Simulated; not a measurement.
# La4Ti3O12: Field gradients at the nuclei

The cell is a computed structure from the Materials Project (it need not be an observed phase), atoms as given.

```cif
data_La4Ti3O12
_symmetry_space_group_name_H-M 'R-3:H'
_symmetry_Int_Tables_number 148
_cell_length_a 5.6022
_cell_length_b 5.6022
_cell_length_c 26.3701
_cell_angle_alpha 90.000
_cell_angle_beta 90.000
_cell_angle_gamma 120.000
loop_
_atom_site_label
_atom_site_type_symbol
_atom_site_symmetry_multiplicity
_atom_site_Wyckoff_symbol
_atom_site_fract_x
_atom_site_fract_y
_atom_site_fract_z
La1 La 6 c 0.0000 0.0000 0.8657
La3 La 6 c 0.0000 0.0000 0.7126
Ti5 Ti 3 a 0.0000 0.0000 0.0000
Ti6 Ti 6 c 0.0000 0.0000 0.5756
O8 O 18 f 0.7580 0.0970 0.5445
O14 O 18 f 0.7688 0.1030 0.3746
```

One atom of each set is listed; the run and its k-mesh use a cell of 19 atoms with edges of 9.37, 9.37, 9.37 Å.

Level of theory: DFT, PBE, plane waves and PAW, scalar-relativistic, 420 eV cutoff, Γ-centred 5×5×5 k-points, Fermi–Dirac smearing 0.02 eV.

C_Q = eQV_zz/h, which is 24.18 MHz for Q = 1 b and V_zz = 10²¹ V/m²; η = (V_xx − V_yy)/V_zz.

¹³⁹La: I = 7/2, Q = 206.0 mb; ⁴⁷Ti: I = 5/2, Q = 302.0 mb; ¹⁷O: I = 5/2, Q = -25.58 mb. Quadrupole moments are those of Pyykkö's year-2017 table.

| site | atoms | first shell | V_xx, V_yy, V_zz (10²¹ V/m²) | η | C_Q (MHz) |
| --- | --- | --- | --- | --- | --- |
| La1 | 2 | 6 O at 2.42–2.61 Å; also 3 O at 2.96 Å | -4.08, -4.08, 8.16 | 0.00 | 40.7 |
| La3 | 2 | 12 O at 2.45–3.16 Å | -2.20, -2.20, 4.39 | 0.00 | 21.9 |
| Ti5 | 1 | 6 O at 1.98 Å | -0.83, -0.83, 1.66 | 0.00 | 12.1 |
| Ti6 | 2 | 6 O at 1.88–2.12 Å | -2.11, -2.11, 4.22 | 0.00 | 30.8 |
| O8 | 6 | 1 Ti at 1.88 Å, 1 La at 2.42 Å; also 3 La at 2.60–3.22 Å | 0.30, 0.98, -1.29 | 0.53 | 0.797 |
| O14 | 6 | 2 Ti at 1.98–2.12 Å, 1 La at 2.45 Å; also 3 La at 2.84–3.16 Å | -0.079, -1.51, 1.59 | 0.90 | -0.984 |

An axis of threefold or higher order runs through La1, La3, Ti5 and Ti6, so V_zz lies along it and η is zero.

Without spin–orbit coupling (the program notes it for La) the gradients can shift by some per cent, and by up to a factor of two, as the program warns.

The run took 88 s of wall time (89 s of CPU time) and 0.8 GiB at its peak, on 1 thread of Arm Neoverse N1 (aarch64; 8 cores open to the job, memory cap 2.5 GiB, no GPU), a shared host with a load of 0.5 a core.
